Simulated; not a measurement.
The following input was run with an electronic-structure code.

```yaml
crystal:
  lattice:
    - [1.8504126665, 1.0683362511, 4.9048071481]
    - [-1.8504126665, 1.0683362511, 4.9048071481]
    - [0.0, -2.1366725022, 4.9048071481]
  atoms:
    - { symbol: Ca, position: [0.0, 0.0, 0.0] }
    - { symbol: C, position: [0.5, 0.5, 0.5] }
    - { symbol: "N", position: [0.415, 0.415, 0.415] }
    - { symbol: "N", position: [0.585, 0.585, 0.585] }
basis:
  ecutwfc: 420
kpoints:
  mp_grid: { grid: [6, 6, 6] }
hamiltonian:
  xc: pbe
scf:
  occupations: { method: gaussian, width: 0.1 }
output:
  forces: true
  stress: true
  eigenvalues: true
```

Launched with
```bash
dft run input.yaml --threads 1 --pin off --max-ram 2560MiB --backend cpu --events-out ev --progress --plain --runs-dir out
```

The calculation used DFT PBE, scalar-relativistic, plane waves, PAW.

Part of what the program printed, abridged:

```
Pseudopotentials: kind: paw
Pseudopotential: Ca, paw, valence charge 10, recommended cutoff 420 eV (normal)
Pseudopotential: C, paw, valence charge 4, recommended cutoff 420 eV (normal)
Pseudopotential: N, paw, valence charge 5, recommended cutoff 420 eV (normal)
Functional definition: PBE
Crystal: 4 atoms, lattice volume = 58.177 Å³
Basis set: ecut = 420 eV, 1133 PW (Γ), FFT grids on a1−a3, a2−a3, a3, exchange–correlation on 50×50×72 points (8 copies of the dense FFT grid, shifted against one another)
Bands: 16, of which v1, the nominal top of the filled ones, is band 12 counted from 1 (11 counted from 0)
Symmetry: 12 space group operations
Space group: R-3m (ITA 166), of the structure as read, at distance tolerance 3.9e-5 Å
k-points: 32 of 216
Initial density: superposition of atomic densities (neutral atoms: chi_scale 0, normalization atom), corrected by the library's trained network
Initial wavefunctions: pseudopotential atomic-orbital guess
Functional: x = pbe(κ = 0.804, μ = 0.21951497), c = pbe(β = 0.06672455)
SCF iter   1: F=—  HF=-2839.302070 eV  |F-HF|=—  |Δ(HF+E_count)|=         —  Δρ=1.00e-3  dr2=5.16e-4  ethr=1.77e-3  ⟨swp⟩=7.4  Hψ=3250  notcnv=0
SCF iter   2: F=—  HF=-2839.304694 eV  |F-HF|=—  |Δ(HF+E_count)|=   2.62e-3  Δρ=9.08e-4  dr2=6.74e-4  ethr=2.15e-6  ⟨swp⟩=3.0  Hψ=1273  notcnv=0
SCF iter   3: F=—  HF=-2839.304820 eV  |F-HF|=—  |Δ(HF+E_count)|=   1.25e-4  Δρ=4.16e-4  dr2=4.93e-5  ethr=2.15e-6  ⟨swp⟩=2.0  Hψ=710  notcnv=0
SCF iter   4: F=—  HF=-2839.305170 eV  |F-HF|=—  |Δ(HF+E_count)|=   3.50e-4  Δρ=3.75e-4  dr2=9.61e-5  ethr=2.05e-7  ⟨swp⟩=2.0  Hψ=895  notcnv=0
SCF iter   5: F=—  HF=-2839.305141 eV  |F-HF|=—  |Δ(HF+E_count)|=   2.86e-5  Δρ=9.23e-5  dr2=1.12e-5  ethr=2.05e-7  ⟨swp⟩=2.0  Hψ=768  notcnv=0
SCF iter   6: F=—  HF=-2839.305139 eV  |F-HF|=—  |Δ(HF+E_count)|=   2.61e-6  Δρ=3.90e-5  dr2=1.58e-6  ethr=4.66e-8  ⟨swp⟩=2.6  Hψ=849  notcnv=0
SCF iter   7: F=—  HF=-2839.305138 eV  |F-HF|=—  |Δ(HF+E_count)|=   3.81e-7  Δρ=1.75e-5  dr2=3.09e-7  ethr=6.59e-9  ⟨swp⟩=2.3  Hψ=667  notcnv=0
SCF iter   8: F=-2839.305138 eV  HF=-2839.305138 eV  |F-HF|=7.56e-9  |Δ(HF+E_count)|=   8.38e-8  Δρ=2.86e-6  dr2=9.10e-9  ethr=4.17e-10  ⟨swp⟩=6.1  Hψ=2577  notcnv=0
SCF 1 converged in 8 iterations: F = -2839.305138 eV  dr2 = 9.10e-9
SCF converged after 8 iterations
Free energy (F): -2839.305138 eV
Harris-Foulkes:  -2839.305138 eV  (|F-HF|=7.56e-9)
Internal energy: -2839.305138 eV  (E = F + TS)
E sigma→0 (E₀):  -2839.305138 eV
Fermi energy:    6.607138 eV
--- Per-component energies (eV) ---
  E_band       = -186.857659
  E_kinetic    = 628.157881
  E_local      = -1446.991383  (includes V_loc(G=0)·N_el)
  E_nonlocal   = 183.542835
  E_hartree    = 470.103322
  E_xc         = -304.684880
  E_vxc        = -382.090655  (∫ρ·V_xc dr)
  E_paw        = -1212.375621  (= ΣΔE_a)
  E_vpaw       = -109.683613  (= ΣTr[D̂ρ^β])
  E_aug_tail   = 0.000196  (compensation charges beyond the density's cutoff)
  E_ewald      = -1157.057489
  E_smearing   =  0.000000  (= −TS)
--- Forces (eV/Å), atoms counted from 1 ---
  atom   1  Ca     0.00000000     0.00000000     0.00000000
  atom   2  C      0.00000000     0.00000000     0.00000000
  atom   3  N      0.00000000     0.00000000     1.38239181
  atom   4  N      0.00000000     0.00000000    -1.38239181
--- Stress (GPa, compression-positive) ---
        1.740453       0.000000       0.000000
        0.000000       1.740453       0.000000
        0.000000       0.000000      -6.117724
  P = ⅓ Tr σ = -0.8789 GPa (-8.789 kbar)
--- Band table (eV; the first three rows and the last of 32) ---
  k-point 0: bands = ["-33.9017", "-15.1104", "-14.8292", "-14.8292", "-12.7234", "-10.4488", "-1.7111", "1.0934", "1.0934", "1.3804", "3.7100", "3.7100", "8.4026", "10.9146", "10.9146", "11.0897"]
  k-point 1: bands = ["-33.8956", "-15.0850", "-14.9362", "-14.8437", "-12.6157", "-10.4899", "-1.4838", "0.6988", "0.9703", "1.1392", "3.8077", "3.8620", "9.1207", "10.1770", "10.9711", "11.0521"]
  k-point 2: bands = ["-33.8833", "-15.1459", "-15.0138", "-14.8725", "-12.4189", "-10.5752", "-0.9699", "-0.0049", "0.7375", "0.7465", "3.9111", "4.1650", "9.1286", "10.4374", "10.6531", "11.1596"]
  k-point 31: bands = ["-33.9015", "-15.1869", "-14.8289", "-14.8289", "-12.4207", "-10.7640", "-0.5438", "0.0153", "0.7418", "0.7418", "4.8098", "4.8098", "9.1619", "9.1619", "9.3163", "10.7359"]
```

Self-consistency was reached.

The run took 3.9 s on 1 thread of Arm Neoverse N1 (shared host), peak memory 0.31 GiB.

The k mesh is coarse.